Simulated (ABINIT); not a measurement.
TaS2, 6 atoms in the cell. It takes space group P6_3/mmc (No. 194, hexagonal). The conventional cell has a = 3.339 Å, b = 3.339 Å, c = 12.551 Å, α = 90.00°, β = 90.00°, γ = 120.00°. Around Ta (site symmetry -6m2) lie 6 S at 2.47 Å. S (site symmetry 3m) has 3 Ta at 2.47 Å as nearest neighbours. The cell is a database's computed one.

| Quantity | Value |
| --- | --- |
| Program | ABINIT 10.8.3 (patched build) |
| Task | single point |
| Functional | PBE |
| Potentials or basis | JTH PAW PBE v2.0 |
| Cutoff | 544 eV |
| k mesh | 5 × 5 × 2 |
| Occupations | fermi-dirac, width 0.05 eV |
| Spin | no spin polarisation |
| Fine-grid cutoff | 1088.46 eV |
| Exchange and correlation inside the PAW spheres | full angular mesh (pawxcdev 0, this build's default; the released program takes 1) |

Potentials or basis: JTH PAW PBE v2.0.

Command:

```bash
$ abinit run.abi > log 2>&1
```

Hardware: 1 thread of Arm Neoverse V2 (shared host).

**Question.** How long does it take, and how much memory?

**Answer.** Run time: 54 s on 1 thread of Arm Neoverse V2, with other jobs on the host, peak memory 0.17 GiB. Counts: scf iterations 16, k points 10, bands 30, plane waves 3508.
